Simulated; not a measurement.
## BN: the effect of functional

BN:

```xyz
2
Lattice="1.2342 0.7126 3.3273 -1.2342 0.7126 3.3273 0.0000 -1.4251 3.3273" Properties=species:S:1:pos:R:3 pbc="T T T"
N     0.0000    0.0000    6.6604
B     0.0000    0.0000    0.0033
```

The cell is a database's computed one.

The cell isn't the ideal one: volume scaled by 0.96.

Alike in all runs:

| Item | Value |
| --- | --- |
| Program | unnamed code |
| Task | single point |
| Potentials or basis | all-electron LAPW, scalar-relativistic |
| Basis error allowed | 0.001 eV/atom |
| k mesh | 12 × 12 × 12 |
| Occupations | fermi-dirac, width 0.05 eV |
| Spin | no spin polarisation |

Question: One run gave: gap on the mesh 4.85 eV; pressure 10.4 GPa. Which functional did it use?
A. LDA
B. r2SCAN
C. PBEsol

Answer: B.

```tsv
functional	cutoff	gap on the mesh (eV)	pressure (GPa)
LDA	542 eV (chosen from the basis error)	4.15	6.1
PBEsol	540 eV (chosen from the basis error)	4.23	11.3
r2SCAN	539 eV (chosen from the basis error)	4.85	10.4
```

A k mesh can miss the band edges.

Runs at the PBE level aren't shown here.

Wall times with 2 atoms in the input: LDA single point, 39 s on one thread of Arm Neoverse V1; r2SCAN single point, 42 s on one thread of Arm Neoverse V1; PBEsol single point, 63 s on one thread of Arm Neoverse N1. Each time covers all that its run computed. The hosts were shared, and the program was a development build.
